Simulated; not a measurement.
Runs of the program on In. Symmetry: P6_3/mmc, No. 194, hexagonal system. Conventional cell: a = 3.335 Å, b = 3.335 Å, c = 5.509 Å, α = 90.00°, β = 90.00°, γ = 120.00°. Around In (site symmetry -6m2) lie 12 In at 3.34 to 3.36 Å. This isn't the form of In at room conditions, which is tetragonal.

| task | level | spin | cell | k mesh | cutoff (eV) | points for each segment of the path | gap on the mesh (eV) | pressure (GPa) | relaxed volume (Å³/atom) |
| --- | --- | --- | --- | --- | --- | --- | --- | --- | --- |
| relaxation of cell and atoms | B3LYP | off | relaxed | 5 × 5 × 3 | 420 | - | none | 0.0 | 29.27 |
| band structure | HSE06 | off | as given | 5 × 5 × 3 | 420 | 4 | none | (b) | - |
| single point | r2SCANh | off | as given | 5 × 5 × 3 | 500 | - | none | (a) | - |
| single point | PBE0 | off | as given | 5 × 5 × 3 | 420 | - | none | 0.0 | - |
| relaxation of cell and atoms | HF | off | relaxed | 5 × 5 × 3 | 420 | - | none | 0.0 | 30.83 |
| single point | r2SCAN50 | off | as given | 5 × 5 × 3 | 500 | - | none | -1.4 | - |
| relaxation of cell and atoms | PBE0 | off | relaxed | 5 × 5 × 3 | 420 | - | none | 0.0 | 26.56 |
| single point | HSE06 | SOC, no magnetisation | as given | 4 × 4 × 2 | 420 | - | none | 1.6 | - |
| relaxation of cell and atoms | HSEsol | off | relaxed | 5 × 5 × 3 | 420 | - | none | 0.0 | 25.44 |
| single point | PBE0 | SOC, no magnetisation | as given | 4 × 4 × 2 | 420 | - | none | 1.6 | - |
| single point | HF | off | as given | 5 × 5 × 3 | 420 | - | none | 5.7 | - |
| band structure | HSE03 | off | as given | 5 × 5 × 3 | 420 | 4 | none | 0.3 | - |

Alike in all rows: potentials or basis built-in PAW; smearing fermi-dirac 0.05 eV; the mesh is coarse, so values aren't converged.

Estimate the missing entries.

(a) -0.7; (b) 0.1.

Caveats: all runs use coarse meshes; the PAW data sets come from PBE, with cores solved anew for the run's functional, which leaves a small shift of forces and pressure; the thresholds are loose for stress (some runs); the plane-wave basis is chosen anew once the cell has moved, so the energies of steps on either side of that aren't comparable (some runs); spin-orbit coupling is left out, which moves the levels of the heavy elements (some runs); the volume moved by over 15 % (some runs).

A k mesh can miss the band edges, and rows without SOC leave out spin-orbit coupling on In.

A gap of «none» marks a metal or a gap under the smearing width.

Time and hardware: 12 timed runs behind this (inputs of 2 atoms) took 9.2 to 81 s of wall time each (median 37 s), on 2 threads of various AMD EPYC, Arm Neoverse and Intel Xeon processors, plus one NVIDIA H100 GPU for 9 of the runs. Among them: r2SCAN50 single point, 9.2 s on one NVIDIA H100 GPU, with 2 threads; HF single point, 10 s on one NVIDIA H100 GPU, with 2 threads; HF cell relaxation, 35 s on one NVIDIA H100 GPU, with 2 threads; HSE03 band structure, 41 s on one NVIDIA H100 GPU, with 2 threads; PBE0 single point with spin-orbit coupling, 56 s on 2 threads; HSEsol cell relaxation, 81 s on 2 threads. This isn't a like-for-like benchmark. The hosts were shared, and the program was a development build.
